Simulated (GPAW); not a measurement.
# HgS (Fm-3m) in GPAW: further runs, part 2 of 2

GPAW 26.7.0. Earlier steps stand in the parts before.

### Step 5. Band structure, LDA, spin-orbit coupling, no magnetisation

run.py

```python
import numpy as np
import spglib
from ase import Atoms
from ase.dft.bandgap import bandgap
from ase.io import read, write
from ase.units import GPa
from gpaw import GPAW, PW
from gpaw.spinorbit import soc_eigenstates

atoms = read('HgS.cif')
cell, positions, numbers = spglib.find_primitive(
    (atoms.cell[:], atoms.get_scaled_positions(), atoms.numbers), symprec=1e-4)
atoms = Atoms(numbers, cell=cell, scaled_positions=positions, pbc=True)

calc = GPAW(mode=PW(600),
            xc='LDA',
            kpts={'size': (7, 7, 7), 'gamma': True},
            occupations={'name': 'fermi-dirac', 'width': 0.05},
            nbands=18,
            convergence={'density': 1e-05, 'energy': 1e-05},
            maxiter=150,
            txt='gpaw.txt')
atoms.calc = calc
energy = atoms.get_potential_energy()
forces = atoms.get_forces()
stress = atoms.get_stress()
calc.write('gs.gpw')
write('result.traj', atoms)
print(f'Energy: {energy:.6f} eV')
print('Forces (eV/A):')
print(forces.round(4))
print('Stress (GPa):', (stress / GPa).round(3))
print('Fermi level:', round(calc.get_fermi_level(), 4), 'eV')
print(f'Gap: {bandgap(calc)[0]:.4f} eV, direct: {bandgap(calc, direct=True)[0]:.4f} eV')

path = atoms.cell.bandpath('GXWKGLUWLK,UX', npoints=60, eps=1e-4)
bs_calc = calc.fixed_density(kpts=path, symmetry='off', nbands=29,
                             convergence={'bands': 'CBM+6.0', 'eigenstates': 1e-6}, txt='bands.txt')
bs = bs_calc.band_structure()
bs.write('bs.json')
print(f'Gap on the path: {bandgap(bs_calc)[0]:.4f} eV')

soc = soc_eigenstates(bs_calc, theta=54.7, phi=45)
np.savetxt('soc_bands.dat', soc.eigenvalues(), fmt='%.4f')
mesh = soc_eigenstates('gs.gpw', theta=54.7, phi=45)
np.savetxt('soc_mesh.dat', mesh.eigenvalues(), fmt='%.4f')
print('Fermi level with spin-orbit coupling:', round(mesh.fermi_level, 4), 'eV')
```

HgS.cif

```cif
data_HgS
_cell_length_a 5.58153000
_cell_length_b 5.58153000
_cell_length_c 5.58153000
_cell_angle_alpha 90.00000000
_cell_angle_beta 90.00000000
_cell_angle_gamma 90.00000000
_space_group_name_H-M_alt 'Fm-3m'
_space_group_name_Hall '-F 4 2 3'
_space_group_IT_number 225
loop_
_space_group_symop_operation_xyz
'x,y,z'
'-x,-y,-z'
'-y,x,z'
'y,-x,-z'
'-x,-y,z'
'x,y,-z'
'y,-x,z'
'-y,x,-z'
'x,-y,-z'
'-x,y,z'
'-y,-x,-z'
'y,x,z'
'-x,y,-z'
'x,-y,z'
'y,x,-z'
'-y,-x,z'
'z,x,y'
'-z,-x,-y'
'z,-y,x'
'-z,y,-x'
'z,-x,-y'
'-z,x,y'
'z,y,-x'
'-z,-y,x'
'-z,x,-y'
'z,-x,y'
'-z,-y,-x'
'z,y,x'
'-z,-x,y'
'z,x,-y'
'-z,y,x'
'z,-y,-x'
'y,z,x'
'-y,-z,-x'
'x,z,-y'
'-x,-z,y'
'-y,z,-x'
'y,-z,x'
'-x,z,y'
'x,-z,-y'
'-y,-z,x'
'y,z,-x'
'-x,-z,-y'
'x,z,y'
'y,-z,-x'
'-y,z,x'
'x,-z,y'
'-x,z,-y'
'x,y+1/2,z+1/2'
'-x,-y+1/2,-z+1/2'
'-y,x+1/2,z+1/2'
'y,-x+1/2,-z+1/2'
[... 63 lines left out ...]
'-z+1/2,y,-x+1/2'
'z+1/2,-x,-y+1/2'
'-z+1/2,x,y+1/2'
'z+1/2,y,-x+1/2'
'-z+1/2,-y,x+1/2'
'-z+1/2,x,-y+1/2'
'z+1/2,-x,y+1/2'
'-z+1/2,-y,-x+1/2'
'z+1/2,y,x+1/2'
'-z+1/2,-x,y+1/2'
'z+1/2,x,-y+1/2'
'-z+1/2,y,x+1/2'
'z+1/2,-y,-x+1/2'
'y+1/2,z,x+1/2'
'-y+1/2,-z,-x+1/2'
'x+1/2,z,-y+1/2'
'-x+1/2,-z,y+1/2'
'-y+1/2,z,-x+1/2'
'y+1/2,-z,x+1/2'
'-x+1/2,z,y+1/2'
'x+1/2,-z,-y+1/2'
'-y+1/2,-z,x+1/2'
'y+1/2,z,-x+1/2'
'-x+1/2,-z,-y+1/2'
'x+1/2,z,y+1/2'
'y+1/2,-z,-x+1/2'
'-y+1/2,z,x+1/2'
'x+1/2,-z,y+1/2'
'-x+1/2,z,-y+1/2'
'x+1/2,y+1/2,z'
'-x+1/2,-y+1/2,-z'
'-y+1/2,x+1/2,z'
'y+1/2,-x+1/2,-z'
'-x+1/2,-y+1/2,z'
'x+1/2,y+1/2,-z'
'y+1/2,-x+1/2,z'
'-y+1/2,x+1/2,-z'
'x+1/2,-y+1/2,-z'
'-x+1/2,y+1/2,z'
'-y+1/2,-x+1/2,-z'
'y+1/2,x+1/2,z'
'-x+1/2,y+1/2,-z'
'x+1/2,-y+1/2,z'
'y+1/2,x+1/2,-z'
'-y+1/2,-x+1/2,z'
'z+1/2,x+1/2,y'
'-z+1/2,-x+1/2,-y'
'z+1/2,-y+1/2,x'
'-z+1/2,y+1/2,-x'
'z+1/2,-x+1/2,-y'
'-z+1/2,x+1/2,y'
'z+1/2,y+1/2,-x'
'-z+1/2,-y+1/2,x'
'-z+1/2,x+1/2,-y'
'z+1/2,-x+1/2,y'
'-z+1/2,-y+1/2,-x'
'z+1/2,y+1/2,x'
'-z+1/2,-x+1/2,y'
'z+1/2,x+1/2,-y'
'-z+1/2,y+1/2,x'
'z+1/2,-y+1/2,-x'
'y+1/2,z+1/2,x'
'-y+1/2,-z+1/2,-x'
'x+1/2,z+1/2,-y'
'-x+1/2,-z+1/2,y'
'-y+1/2,z+1/2,-x'
'y+1/2,-z+1/2,x'
'-x+1/2,z+1/2,y'
'x+1/2,-z+1/2,-y'
'-y+1/2,-z+1/2,x'
'y+1/2,z+1/2,-x'
'-x+1/2,-z+1/2,-y'
'x+1/2,z+1/2,y'
'y+1/2,-z+1/2,-x'
'-y+1/2,z+1/2,x'
'x+1/2,-z+1/2,y'
'-x+1/2,z+1/2,-y'
loop_
_atom_site_label
_atom_site_type_symbol
_atom_site_symmetry_multiplicity
_atom_site_Wyckoff_symbol
_atom_site_fract_x
_atom_site_fract_y
_atom_site_fract_z
_atom_site_occupancy
Hg1 Hg 4 a 0.0000000000 0.0000000000 0.0000000000 1
S1 S 4 b 0.5000000000 0.0000000000 0.0000000000 1
```

Potentials or basis: the program's PAW data sets (release 1.2.1) made for this functional, pw.

On the command line:

```console
> OMP_NUM_THREADS=1 python run.py
```

Hardware: 1 thread of Arm Neoverse V2, shared host.

The run converged. Its results:

| Quantity | Value |
| --- | --- |
| Free energy | -6.5303 eV |
| Pressure | -6.6 GPa |
| Band gap along the path | none (metal or under the smearing width) |

Levels at the corners of the path, in eV from the Fermi level:
```
point  band 21  band 22  band 23  band 24  band 25  band 26  band 27  band 28
    Γ    -1.23    -1.23    -1.23    -1.23    -1.07    -1.07     8.99     8.99
    X    -2.68    -2.68    -2.40    -2.40    -1.79    -1.79     6.47     6.47
    W    -3.40    -3.40    -3.22    -3.22     2.06     2.06     5.94     5.94
    K    -3.70    -3.70    -1.55    -1.55     0.70     0.70     6.09     6.09
    Γ    -1.23    -1.23    -1.23    -1.23    -1.07    -1.07     8.99     8.99
    L     0.00     0.00     0.12     0.12     2.76     2.76     4.62     4.62
    U    -3.70    -3.70    -1.55    -1.55     0.70     0.70     6.09     6.09
    W    -3.40    -3.40    -3.22    -3.22     2.06     2.06     5.94     5.94
    L     0.00     0.00     0.12     0.12     2.76     2.76     4.62     4.62
    K    -3.70    -3.70    -1.55    -1.55     0.70     0.70     6.09     6.09
    U    -3.70    -3.70    -1.55    -1.55     0.70     0.70     6.09     6.09
    X    -2.68    -2.68    -2.40    -2.40    -1.79    -1.79     6.47     6.47
```

Caveat: spin-orbit coupling was added after a scalar SCF, so levels and gaps hold it while energy, forces, pressure and moments don't; this program's spin-orbit splittings come out too wide for heavy elements.

### Step 6. Equation of state, RPBE

run.py

```python
from ase import Atoms
from ase.eos import EquationOfState
from ase.io import Trajectory
from ase.units import GPa
from gpaw import GPAW, PW

atoms = Atoms(['Hg', 'S'],
              cell=[[0.0, 2.790765, 2.790765],
                    [2.790765, 0.0, 2.790765],
                    [2.790765, 2.790765, 0.0]],
              scaled_positions=[[0.0, 0.0, 0.0],
                                [0.5, 0.5, 0.5]],
              pbc=True)

traj = Trajectory('eos.traj', 'w')
volumes, energies = [], []
for x in [0.94, 0.96, 0.98, 1.0, 1.02, 1.04, 1.06]:
    a = atoms.copy()
    a.set_cell(atoms.cell * x**(1 / 3), scale_atoms=True)
    calc = GPAW(mode=PW(600),
                xc='RPBE',
                kpts={'size': (7, 7, 7), 'gamma': True},
                occupations={'name': 'fermi-dirac', 'width': 0.05},
                nbands=18,
                convergence={'density': 1e-05, 'energy': 1e-05},
                maxiter=150,
                txt=f'eos-{x:.2f}.txt')
    a.calc = calc
    energies.append(a.get_potential_energy(force_consistent=True))
    volumes.append(a.get_volume())
    p = -a.get_stress()[:3].mean() / GPa
    calc.write(f'eos-{x:.2f}.gpw')
    traj.write(a)
    print(f'{x:.2f} {volumes[-1]:10.4f} A^3 {energies[-1]:14.6f} eV {p:9.3f} GPa', flush=True)

v0, e0, B = EquationOfState(volumes, energies, eos='birchmurnaghan').fit()
print(f'V0 = {v0:.4f} A^3, E0 = {e0:.6f} eV, B0 = {B / GPa:.2f} GPa')
```

Potentials or basis: the program's PAW data sets (release 1.2.1) made for this functional, pw.

On the command line:

```console
> OMP_NUM_THREADS=1 python run.py
```

Hardware: 1 thread of Arm Neoverse V2, shared host.

Results (log left out):

| Item | Value |
| --- | --- |
| Equilibrium volume | 22.60 Å³/atom |
| Bulk modulus | 57 GPa |
| Pressure derivative of the bulk modulus | 5.3 |

Energy against volume, from the lowest point:
```
volume (Å³/atom)  energy (meV/atom)
          20.431              45.50
          20.866              27.80
          21.301              14.93
          21.736               6.30
          22.170               1.48
          22.605               0.00
          23.040               1.49
```

The run has no spin-orbit coupling, so splittings on Hg are missing.

### Step 7. The runs side by side

| task | level | potentials or basis | spin | band path | band points | data set | spin axis theta (degrees) | spin axis phi (degrees) | pressure (GPa) | V0 of scaled cells (Å³/atom) | B0 (GPa) |
| --- | --- | --- | --- | --- | --- | --- | --- | --- | --- | --- | --- |
| band structure | LDA | the program's PAW data sets (release 1.2.1) made for this functional, newer versions, pw | off | GXWKGLUWLK,UX | 100 | S v3 | - | - | -6.6 | - | - |
| equation of state | PBE+D3 | GPAW PAW data sets (gpaw-data 1.2.1), pw | off | - | - | - | - | - | - | 20.95 | 79 |
| single point | TB-mBJ | GPAW PAW data sets for LDA (gpaw-data 1.2.1), pw | off | - | - | - | - | - | - | - | - |
| band structure | LDA | the program's PAW data sets (release 1.2.1) made for this functional, pw | SOC, no magnetisation | GXWKGLUWLK,UX | 60 | - | 54.7 | 45 | -6.6 | - | - |
| equation of state | RPBE | the program's PAW data sets (release 1.2.1) made for this functional, pw | off | - | - | - | - | - | - | 22.60 | 57 |

Alike in all rows: cell as given; k mesh 7 × 7 × 7; cutoff (eV) 600; smearing fermi-dirac 0.05 eV.

Caveats: spin-orbit coupling is left out, which moves the levels of the heavy elements (some runs); a model potential gives levels but no total energy (some runs); the PAW data sets were made with another functional, which shifts forces and pressure a little (some runs); spin-orbit coupling was added after a scalar SCF, so levels and gaps hold it while energy, forces, pressure and moments don't (some runs); this program's spin-orbit splittings come out too wide for heavy elements (some runs).

Total energies depend on the potentials used, so only differences within one code and one set of settings carry meaning.
